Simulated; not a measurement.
input.yaml

```yaml
crystal:
  lattice:
    - [4.38768078, 0.0, 0.0]
    - [0.0, 4.38768078, 0.0]
    - [0.0, 0.0, 4.38768078]
  atoms:
    - { symbol: Zr, position: [0.0, 0.0, 0.0] }
    - { symbol: Hg, position: [0.0, 0.5, 0.5] }
    - { symbol: Hg, position: [0.5, 0.0, 0.5] }
    - { symbol: Hg, position: [0.5, 0.5, 0.0] }
basis:
  ecutwfc: 420
kpoints:
  mp_grid: { grid: [10, 10, 10] }
hamiltonian:
  xc: pbe
scf:
  occupations: { method: gaussian, width: 0.1 }
output:
  forces: true
  stress: true
  eigenvalues: true
```

It can be run as
```bash
dft run input.yaml --threads 1 --pin off --backend cpu --events-out ev --progress --plain --runs-dir out  # memory cap (--max-ram) not shown
```

These are results of DFT PBE, scalar-relativistic, plane waves, PAW, not measurements.

Abridged output (iterations and final results):

```
SCF iter   1: F=—  HF=-45624.468942 eV  |F-HF|=—  |Δ(HF+E_count)|=         —  Δρ=3.30e-3  dr2=3.03e-2  ethr=1.77e-3  ⟨swp⟩=6.0  Hψ=8375  notcnv=0  defer=3
SCF iter   2: F=—  HF=-45624.466300 eV  |F-HF|=—  |Δ(HF+E_count)|=   2.64e-3  Δρ=1.72e-3  dr2=8.63e-3  ethr=4.20e-5  ⟨swp⟩=1.0  Hψ=2914  notcnv=0  defer=5
SCF iter   3: F=—  HF=-45624.464640 eV  |F-HF|=—  |Δ(HF+E_count)|=   1.66e-3  Δρ=5.79e-4  dr2=7.49e-4  ethr=1.20e-5  ⟨swp⟩=2.0  Hψ=2693  notcnv=0  defer=5
SCF iter   4: F=—  HF=-45624.464409 eV  |F-HF|=—  |Δ(HF+E_count)|=   2.31e-4  Δρ=1.55e-4  dr2=3.64e-5  ethr=1.04e-6  ⟨swp⟩=2.2  Hψ=3637  notcnv=0  defer=5
SCF iter   5: F=—  HF=-45624.464390 eV  |F-HF|=—  |Δ(HF+E_count)|=   1.92e-5  Δρ=4.13e-5  dr2=2.17e-6  ethr=5.05e-8  ⟨swp⟩=2.1  Hψ=3460  notcnv=0  defer=5
SCF iter   6: F=—  HF=-45624.464390 eV  |F-HF|=—  |Δ(HF+E_count)|=   4.49e-7  Δρ=1.24e-5  dr2=1.24e-7  ethr=3.01e-9  ⟨swp⟩=2.0  Hψ=3508  notcnv=0  defer=5
SCF iter   7: F=-45624.464390 eV  HF=-45624.464390 eV  |F-HF|=8.78e-9  |Δ(HF+E_count)|=   4.56e-8  Δρ=4.84e-6  dr2=1.85e-8  ethr=1.39e-10  ⟨swp⟩=8.2  Hψ=9049  notcnv=0
SCF 1 converged in 7 iterations: F = -45624.464390 eV  dr2 = 1.85e-8
SCF converged after 7 iterations
Free energy (F): -45624.464390 eV
Harris-Foulkes:  -45624.464390 eV  (|F-HF|=8.78e-9)
Internal energy: -45624.442117 eV  (E = F + TS)
E sigma→0 (E₀):  -45624.453253 eV
Entropy (-TS):   -0.022273 eV (-5.568 meV/atom)
Fermi energy:    16.859732 eV
--- Per-component energies (eV) ---
  E_band       = -1126.349847
  E_kinetic    = 2145.824556
  E_local      = -7866.208456  (includes V_loc(G=0)·N_el)
  E_nonlocal   = 292.255887
  E_hartree    = 3342.073097
  E_xc         = -826.362908
  E_vxc        = -982.694198  (∫ρ·V_xc dr)
  E_paw        = -32784.130030  (= ΣΔE_a)
  E_vpaw       = -1399.689571  (= ΣTr[D̂ρ^β])
  E_aug_tail   = 0.002792  (compensation charges beyond the density's cutoff)
  E_ewald      = -9927.897054
  E_smearing   = -0.022273  (= −TS)
--- Forces (eV/Å), atoms counted from 1 ---
  atom   1  Zr     0.00000000     0.00000000     0.00000000
  atom   2  Hg     0.00000000     0.00000000     0.00000000
  atom   3  Hg     0.00000000     0.00000000     0.00000000
  atom   4  Hg     0.00000000     0.00000000     0.00000000
--- Stress (GPa, compression-positive) ---
        3.757674       0.000000       0.000000
        0.000000       3.757674       0.000000
        0.000000       0.000000       3.757674
  P = ⅓ Tr σ = 3.7577 GPa (37.577 kbar)
--- Band table (eV; the first three rows and the last of 56) ---
  k-point 0: bands = ["-98.2282", "-98.2260", "-98.2260", "-46.6820", "-46.6820", "-46.6820", "-46.6665", "-46.6665", "-46.6665", "-46.6335", "-46.6335", "-46.6335", "-32.4813", "-10.4937", "-10.4937", "-10.4937", "7.4551", "8.5128", "8.6172", "8.6172", "8.6172", "8.7389", "8.7389", "9.8536", "9.8536", "9.8536", "10.4737", "10.4737", "10.8868", "11.1066", "11.1066", "11.1066", "15.9364", "15.9364", "16.9584", "16.9584", "16.9584", "18.9830", "18.9830", "18.9830", "20.9926", "20.9926", "23.0466", "23.5738"]
  k-point 1: bands = ["-98.2281", "-98.2260", "-98.2260", "-46.6816", "-46.6816", "-46.6813", "-46.6667", "-46.6667", "-46.6666", "-46.6343", "-46.6338", "-46.6338", "-32.4812", "-10.4965", "-10.4939", "-10.4939", "7.5490", "8.5560", "8.6357", "8.6575", "8.6575", "8.7652", "8.7900", "9.8321", "9.8644", "9.8644", "10.4393", "10.4758", "10.8526", "11.0169", "11.0169", "11.1067", "15.1259", "15.9675", "16.9256", "16.9256", "17.4389", "18.9694", "19.0672", "19.0672", "20.4717", "21.2281", "23.2991", "23.7069"]
  k-point 2: bands = ["-98.2280", "-98.2262", "-98.2260", "-46.6802", "-46.6802", "-46.6790", "-46.6671", "-46.6671", "-46.6666", "-46.6366", "-46.6348", "-46.6348", "-32.4809", "-10.5039", "-10.4943", "-10.4943", "7.8189", "8.6788", "8.6878", "8.7766", "8.7766", "8.8425", "8.9360", "9.7722", "9.8907", "9.8907", "10.3433", "10.4787", "10.7543", "10.7782", "10.7782", "11.1069", "13.8574", "16.0654", "16.8003", "16.8003", "17.8767", "18.9344", "19.3805", "19.3805", "19.5078", "21.6028", "23.8406", "23.8406"]
  k-point 55: bands = ["-98.2267", "-98.2267", "-98.2267", "-46.6857", "-46.6857", "-46.6857", "-46.6773", "-46.6524", "-46.6524", "-46.6524", "-46.6277", "-46.6277", "-32.4794", "-10.5106", "-10.5106", "-10.5106", "8.5007", "8.5007", "8.5007", "8.6485", "9.4362", "9.4362", "9.4362", "9.9227", "9.9227", "9.9227", "10.0896", "10.0896", "10.9274", "10.9274", "10.9274", "14.1782", "14.1782", "14.1782", "14.7599", "15.6432", "15.6432", "15.6432", "19.0663", "19.0663", "20.8614", "20.8614", "20.8614", "21.3737"]
```

Self-consistency was reached.

Spin–orbit coupling is left out, which can shift energies with elements as heavy as these.

The PBE single point behind this (4 atoms in its input) took 5.5 s of wall time on one thread (processor not recorded). The program was a development build.
